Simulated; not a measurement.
RuSe2 (Pa-3) from a database structure at its r2SCAN geometry, run at 3 levels of theory. Calculated for a static, non-magnetic cell.

The LDA input:
```yaml
crystal:
  lattice:
    - [5.9707945469, 0.0, 0.0]
    - [0.0, 5.9707945469, 0.0]
    - [0.0, 0.0, 5.9707945469]
  atoms:
    - { symbol: Ru, position: [0.0, 0.5, 0.5] }
    - { symbol: Ru, position: [0.5, 0.5, 0.0] }
    - { symbol: Ru, position: [0.5, 0.0, 0.5] }
    - { symbol: Ru, position: [0.0, 0.0, 0.0] }
    - { symbol: Se, position: [0.3802499901, 0.1197500099, 0.8802499901] }
    - { symbol: Se, position: [0.1197500099, 0.8802499901, 0.3802499901] }
    - { symbol: Se, position: [0.8802499901, 0.3802499901, 0.1197500099] }
    - { symbol: Se, position: [0.6197500099, 0.6197500099, 0.6197500099] }
    - { symbol: Se, position: [0.3802499901, 0.3802499901, 0.3802499901] }
    - { symbol: Se, position: [0.1197500099, 0.6197500099, 0.8802499901] }
    - { symbol: Se, position: [0.8802499901, 0.1197500099, 0.6197500099] }
    - { symbol: Se, position: [0.6197500099, 0.8802499901, 0.1197500099] }
kpoints:
  mp_grid: { grid: [4, 4, 4] }
  band_path:
    path:
      - [0.0, 0.0, 0.0]
      - [0.0, 0.5, 0.0]
      - [0.5, 0.5, 0.0]
      - [0.5, 0.5, 0.5]
      - [0.5, 0.0, 0.0]
      - [0.0, 0.0, 0.416667]
    npoints: 1
hamiltonian:
  xc: lda
scf:
  occupations: { method: fixed }
  n_extra_bands: 7
output:
  forces: true
  stress: true
  eigenvalues: true
```

Main results, then, where recorded, the levels near the gap in eV from the Fermi energy (columns number the bands from 0), one row a point of the path (Γ, X, M, R, X₁, Γ–X (0.83)):
```
Crystal: 12 atoms, lattice volume = 212.861 Å³
Symmetry: 24 space group operations
Space group: Pa-3 (ITA 205)
```
```
Basis set: ecut = 420 eV, 4139 PW (Γ)
k-points: 11 of 64
SCF 1 converged in 7 iterations: F = -66105.118722 eV  dr2 = 1.20e-8
Free energy (F): -66105.118722 eV
Fermi energy:    13.789468 eV
--- Forces (eV/Å), atoms counted from 1 ---
  atom   1  Ru      0.00000      0.00000      0.00000
  atom   2  Ru      0.00000      0.00000      0.00000
  atom   3  Ru      0.00000      0.00000      0.00000
  atom   4  Ru      0.00000      0.00000      0.00000
  atom   5  Se    -0.13133      0.13133    -0.13133
  atom   6  Se      0.13133    -0.13133    -0.13133
  atom   7  Se    -0.13133    -0.13133      0.13133
  atom   8  Se      0.13133      0.13133      0.13133
  atom   9  Se    -0.13133    -0.13133    -0.13133
  atom  10  Se      0.13133      0.13133    -0.13133
  atom  11  Se    -0.13133      0.13133      0.13133
  atom  12  Se      0.13133    -0.13133      0.13133
--- Stress (GPa, compression-positive) ---
       -6.888727       0.000000       0.000000
        0.000000      -6.888727       0.000000
        0.000000       0.000000      -6.888727
  P = ⅓ Tr σ = -6.8887 GPa (-68.887 kbar)
```
```tsv
band_92	band_93	band_94	band_95	band_96	band_97	band_98
-0.377	-0.377	-0.377	-0.315	0.337	1.805	1.805
-0.184	-0.184	0.000	0.000	1.682	1.682	1.834
-0.129	-0.129	-0.129	-0.129	1.946	1.946	1.946
-0.668	-0.668	-0.668	-0.668	1.510	1.510	1.510
-0.184	-0.184	0.000	0.000	1.682	1.682	1.834
-0.320	-0.117	-0.090	0.034	1.540	1.587	1.919
```

LDA gives an indirect gap of 0.30 eV, from Γ–X (0.83 of the way from Γ) to Γ; the least direct gap is 0.65 eV at Γ.

Q: In the first input these blocks are replaced (the band path and keys that only write files left aside):
```yaml
hamiltonian:
  xc: pbe
scf:
  occupations: { method: fermi_dirac, width: 0.02 }
  n_extra_bands: 14
magnetization:
  noncollinear: true
  spin_orbit: true
```
What comes out?

A:
```
Basis set: ecut = 420 eV, 4139 PW (Γ)
k-points: 11 of 64
SCF 1 converged in 9 iterations: F = -67279.961421 eV  dr2 = 6.86e-8
Free energy (F): -67279.961421 eV
Fermi energy:    14.312099 eV
--- Forces (eV/Å), atoms counted from 1 ---
  atom   1  Ru      0.00000      0.00000      0.00000
  atom   2  Ru      0.00000      0.00000      0.00000
  atom   3  Ru      0.00000      0.00000      0.00000
  atom   4  Ru      0.00000      0.00000      0.00000
  atom   5  Se    -0.10375      0.10375    -0.10375
  atom   6  Se      0.10375    -0.10375    -0.10375
  atom   7  Se    -0.10375    -0.10375      0.10375
  atom   8  Se      0.10375      0.10375      0.10375
  atom   9  Se    -0.10375    -0.10375    -0.10375
  atom  10  Se      0.10375      0.10375    -0.10375
  atom  11  Se    -0.10375      0.10375      0.10375
  atom  12  Se      0.10375    -0.10375      0.10375
--- Stress (GPa, compression-positive) ---
        2.107618       0.000000       0.000000
        0.000000       2.107618       0.000000
        0.000000       0.000000       2.107618
  P = ⅓ Tr σ = 2.1076 GPa (21.076 kbar)
```
With PBE+SOC the valence top lies at Γ–X (0.83 of the way from Γ) and the conduction bottom at Γ, 0.34 eV higher; the smallest vertical gap, at Γ, is 0.62 eV. The mean pressure at these positions is +2.11 GPa, compression counted positive.

Q: Another run on the same cell gave
```
Basis set: ecut = 500 eV, 5449 PW (Γ)
k-points: 11 of 64
SCF 1 converged in 8 iterations: F = -67394.127788 eV  dr2 = 8.83e-9
Free energy (F): -67394.127788 eV
Fermi energy:    13.852461 eV
--- Forces (eV/Å), atoms counted from 1 ---
  atom   1  Ru      0.00000      0.00000      0.00000
  atom   2  Ru      0.00000      0.00000      0.00000
  atom   3  Ru      0.00000      0.00000      0.00000
  atom   4  Ru      0.00000      0.00000      0.00000
  atom   5  Se      0.00381    -0.00381      0.00381
  atom   6  Se    -0.00381      0.00381      0.00381
  atom   7  Se      0.00381      0.00381    -0.00381
  atom   8  Se    -0.00381    -0.00381    -0.00381
  atom   9  Se      0.00381      0.00381      0.00381
  atom  10  Se    -0.00381    -0.00381      0.00381
  atom  11  Se      0.00381    -0.00381    -0.00381
  atom  12  Se    -0.00381      0.00381    -0.00381
--- Stress (GPa, compression-positive) ---
       -0.006894       0.000000       0.000000
        0.000000      -0.006894       0.000000
        0.000000       0.000000      -0.006894
  P = ⅓ Tr σ = -0.0069 GPa (-0.069 kbar)
```
```tsv
band_92	band_93	band_94	band_95	band_96	band_97	band_98
-0.353	-0.275	-0.275	-0.275	0.531	2.112	2.112
-0.176	-0.176	0.000	0.000	2.001	2.001	2.041
-0.131	-0.131	-0.131	-0.131	2.230	2.230	2.230
-0.693	-0.693	-0.693	-0.693	1.897	1.897	1.897
-0.176	-0.176	0.000	0.000	2.001	2.001	2.041
-0.289	-0.124	-0.082	0.031	1.788	1.861	2.218
```
Which level of theory and mesh gave it?

A: It is r2SCAN, on 4×4×4; the blocks that differ from the first input, but for the band path:
```yaml
hamiltonian:
  xc: r2scan
```
The r2SCAN gap is indirect, 0.50 eV (Γ–X (0.83 of the way from Γ) to Γ), below the direct gap of 0.81 eV at Γ. The mean stress is close to zero (-0.01 GPa).

Totals of different functionals, or with and without spin-orbit coupling, can't be compared.

Only the levels marked +SOC include spin-orbit coupling.

Timing: 6 timed runs behind this (inputs of 12 atoms) took 9.8 s to 2.4 min of wall time each (median 30 s), on 4 threads of Arm Neoverse N1. Of these: LDA single point, 9.8 s; r2SCAN single point, 23 s; PBE band structure, 28 s; PBE relaxation, 32 s; r2SCAN relaxation, 62 s. Launch command: `dft run input.yaml --threads 4 --pin off --max-ram 7372MiB --backend cpu --events-out ev --progress --plain --runs-dir out`. The times give a sense of scale, and aren't a controlled comparison. The hosts were shared, and the program was a development build.
